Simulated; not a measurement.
Input and command of a plane-wave DFT calculation:

```yaml
crystal:
  lattice:
    - [3.1902692327, 0.0, 0.0]
    - [0.0, 3.1902692327, 0.0]
    - [0.0, 0.0, 3.1902692327]
  atoms:
    - { symbol: Zr, position: [0.5, 0.5, 0.5] }
    - { symbol: Ru, position: [0.0, 0.0, 0.0] }
basis:
  ecutwfc: 500
kpoints:
  mp_grid: { grid: [6, 6, 6] }
hamiltonian:
  xc: r2scan
scf:
  occupations: { method: gaussian, width: 0.1 }
output:
  forces: true
  stress: true
  eigenvalues: true
```

```bash
dft run input.yaml --threads 1 --pin off --max-ram 2560MiB --backend cpu --events-out ev --progress --plain --runs-dir out
```

Processor: Arm Neoverse V2, 1 thread, on a host shared with other jobs.

Q: How long does it run, and how much memory does it take?

A: About 1.7 s on 1 thread of Arm Neoverse V2 (shared host), peak memory 0.35 GiB. It solves 18 bands at 20 k points (the mesh reduced by symmetry) with about 799 plane waves, in 7 SCF iterations.
